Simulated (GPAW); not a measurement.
Input of a GPAW 26.7.0 run:

run.py

```python
from ase import Atoms
from ase.dft.bandgap import bandgap
from ase.io import write
from gpaw import GPAW, PW
from gpaw.response.df import DielectricFunction

atoms = Atoms(['Au', 'Ti'],
              cell=[[3.254, 0.0, 0.0],
                    [0.0, 3.254, 0.0],
                    [0.0, 0.0, 3.254]],
              scaled_positions=[[0.0, 0.0, 0.0],
                                [0.5, 0.5, 0.5]],
              pbc=True)

calc = GPAW(mode=PW(500),
            xc='PBE',
            kpts={'size': (7, 7, 7), 'gamma': True},
            occupations={'name': 'fermi-dirac', 'width': 0.05},
            nbands=24,
            convergence={'density': 1e-06},
            maxiter=150,
            txt='gpaw.txt')
atoms.calc = calc
energy = atoms.get_potential_energy()
calc.write('gs.gpw')
write('result.traj', atoms)
print(f'Energy: {energy:.6f} eV')
print('Fermi level:', round(calc.get_fermi_level(), 4), 'eV')
print(f'Gap: {bandgap(calc)[0]:.4f} eV, direct: {bandgap(calc, direct=True)[0]:.4f} eV')

dense = calc.fixed_density(kpts={'size': (21, 21, 21), 'gamma': True},
                           nbands=38, convergence={'bands': 32, 'eigenstates': 1e-7},
                           update_fermi_level=True, txt='dense.txt')
dense.write('dense.gpw', mode='all')

df = DielectricFunction('dense.gpw', frequencies={'type': 'nonlinear', 'domega0': 0.05, 'omega2': 10},
                        eta=0.1, ecut=50, nbands=32, rate='eta', txt='df.txt')
for direction in ['x']:
    df.get_dielectric_function(xc='RPA', direction=direction, filename=f'df_{direction}.csv')
```

Potentials or basis: GPAW PAW data sets (gpaw-data 1.2.1), pw.

The run is started by

```sh
$ OMP_NUM_THREADS=1 python run.py
```

(1) What does it give for the band gap on the k mesh?

## Answers

(1) none (metal or under the smearing width).

Caveat: the intraband term hangs on this k mesh; the long-wavelength limit can be off by several per cent where d states take part; independent-particle spectra lack excitons.

Cost: the GPAW run behind this (2 atoms in its input) took 3.1 min on one thread of Arm Neoverse V2. The host was shared with other jobs.
